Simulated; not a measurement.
NaF (Villiaumite): the effect of functional

NaF (Villiaumite):

```
Na F
1.0
     0.00000    2.28864    2.28864
     2.28864    0.00000    2.28864
     2.28864    2.28864    0.00000
Na F
1 1
Direct
  0.00000 0.00000 0.00000
  0.50000 0.50000 0.50000
```

The cell isn't the ideal one: volume scaled by 0.96.

Alike in all runs:

```yaml
Program: an electronic-structure code
Task: single point
Potentials_or_basis: all-electron LAPW, scalar-relativistic
Cutoff: 269 eV (chosen from the basis error)
Basis_error_allowed: 0.001 eV/atom
k_mesh: 10 × 10 × 10
Occupations: fermi-dirac, width 0.05 eV
Spin: no spin polarisation
```

```csv
functional,gap on the mesh (eV),pressure (GPa)
LDA,?,?
PBEsol,6.37,1.8
r2SCAN,7.34,0.6
```

**Question.** What does the run with functional LDA give?

**Answer.** gap on the mesh 6.16 eV; pressure -2.7 GPa.

A k mesh can miss the band edges.

Time and hardware: 3 timed runs behind this (inputs of 2 atoms) took 4.3 to 6.1 s of wall time each, on one thread of Intel Xeon Platinum 8259CL (Skylake/Cascade Lake). The hosts were shared, so the times are rough. The program was a development build.
